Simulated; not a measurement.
**LiO: the effect of functional**

Crystal: LiO.

```
O Li
1.0
     2.52109    0.00000    0.00000
     0.00000    2.52109    0.00000
     0.00000    0.00000    2.52109
O Li
1 1
Direct
  0.00000 0.00000 0.00000
  0.50000 0.50000 0.50000
```

The cell comes from a database or a generator and needn't be the stable form of this composition.

The cell isn't the ideal one: volume scaled by 0.98.

Alike in all runs:

| Property | Result |
| --- | --- |
| Program | unnamed code |
| Task | single point |
| Potentials or basis | all-electron LAPW, scalar-relativistic |
| Basis error allowed | 0.001 eV/atom |
| k mesh | 10 × 10 × 10 |
| Occupations | fermi-dirac, width 0.05 eV |
| Spin | no spin polarisation |

```tsv
functional	cutoff	pressure (GPa)
LDA	241 eV (chosen from the basis error)	?
PBEsol	240 eV (chosen from the basis error)	-6.7
r2SCAN	241 eV (chosen from the basis error)	-6.3
```

What does the run with functional LDA give?

Pressure -11.6 GPa.

Caveats: an odd number of electrons without spin polarisation forces a metal; a magnetic or distorted state may lie lower.

Wall times with 2 atoms in the input: LDA single point, 3.6 s; PBEsol single point, 3.9 s; r2SCAN single point, 5.1 s. They ran on one thread of Arm Neoverse V1. The times give a sense of scale, and aren't a controlled comparison. The hosts were shared, and the program was a development build.
